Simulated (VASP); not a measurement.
A run of VASP 6.6.1 is set up as follows.

The input INCAR:

```
  ALGO = Normal
  EDIFF = 1E-7
  ENCUT = 520
  GGA = PE
  ISIF = 2
  ISMEAR = 0
  LASPH = True
  LCHARG = True
  LELF = True
  LREAL = False
  LVHAR = True
  LWAVE = False
  NBANDS = 16
  NELM = 100
  PREC = Accurate
  SIGMA = 0.015
```

The input KPOINTS:

```
k-points
0
Gamma
  8 8 8
```

Contents of POSCAR:

```
InTe
1.0
    0.0000000000      3.0800000000      3.0800000000
    3.0800000000      0.0000000000      3.0800000000
    3.0800000000      3.0800000000      0.0000000000
Te In
1 1
Direct
    0.5000000000      0.5000000000      0.5000000000
    0.0000000000      0.0000000000      0.0000000000
```

Potentials or basis: VASP PAW PBE potentials, release 64 (Te, In_d).

Launch:

```bash
$ cat potpaw_PBE.64/Te/POTCAR potpaw_PBE.64/In_d/POTCAR > POTCAR
$ mpirun -np 1 vasp_std > vasp.out
```

Task: Predict the pressure.

Result: 3.0 GPa.

Task: Estimate the band gap on the k mesh.

Result: None (metal or under the smearing width).

The run has no spin-orbit coupling, so splittings on Te are missing.

Cost: the PBE single point behind this (2 atoms in its input) took 29 s (wall time) on one MPI rank of Intel Xeon Platinum 8375C (Ice Lake). The host was shared, so the time is rough.
